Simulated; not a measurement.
Runs of the program on GaP. Symmetry: P6_3mc, No. 186, hexagonal system. Conventional cell: a = 3.842 Å, b = 3.842 Å, c = 6.333 Å, α = 90.00°, β = 90.00°, γ = 120.00°. Ga (site symmetry 3m) has 4 P at 2.36 to 2.37 Å as nearest neighbours. Around P (site symmetry 3m) lie 4 Ga at 2.36 to 2.37 Å. Measurements of this composition are mostly on another form, of space group No. 216.

| task | level | potentials or basis | cell | cutoff (eV) | gap on the mesh (eV) | pressure (GPa) | V0 of scaled cells (Å³/atom) | relaxed volume (Å³/atom) | B0 (GPa) |
| --- | --- | --- | --- | --- | --- | --- | --- | --- | --- |
| equation of state | revPBE | built-in PAW | as given | 420 | - | - | (a) | - | 73 |
| relaxation of cell and atoms | PBEsol+D4 | built-in PAW | relaxed | 420 | 1.35 | 0.0 | - | 19.68 | - |
| equation of state | r2SCAN+D3(BJ) | built-in PAW | as given | 500 | - | - | 19.98 | - | 90 |
| relaxation of cell and atoms | rPW86-PBE+rVV10 | built-in PAW | relaxed | 420 | (b) | 0.0 | - | (c) | - |
| equation of state | LDA | PseudoDojo LDA | as given | 1088 | - | - | 19.54 | - | 90 |

Alike in all rows: no spin polarisation; k mesh 8 × 8 × 4; smearing fermi-dirac 0.05 eV.

Fill in the values left out.

(a) 21.27; (b) 1.20; (c) 21.08.

Caveats: the cell was scaled at fixed shape and fractional positions, which overstates the stiffness of a crystal with free parameters, most of all of layers and chains (some runs); the plane-wave basis is chosen anew once the cell has moved, so the energies of steps on either side of that aren't comparable (some runs); the PAW data sets come from PBE, with cores solved anew for the run's functional, which leaves a small shift of forces and pressure (some runs); the potentials were made for another functional, which shifts forces and pressure (some runs); the PAW data sets were made with another functional, which shifts forces and pressure a little (some runs).

A k mesh can miss the band edges, and the runs leave out spin-orbit coupling on Ga.

Runs at the PBE level aren't shown here.

Cost: 5 timed runs behind this (inputs of 4 atoms) needed 9.8 to 61 s of wall time each (median 23 s), on 2 threads of Arm Neoverse V1. For example: PBEsol+D4 cell relaxation, 9.8 s; revPBE equation of state, 23 s; r2SCAN+D3(BJ) equation of state, 50 s; LDA equation of state, 61 s. Each time covers all that its run computed. The hosts were shared, and the program was a development build.
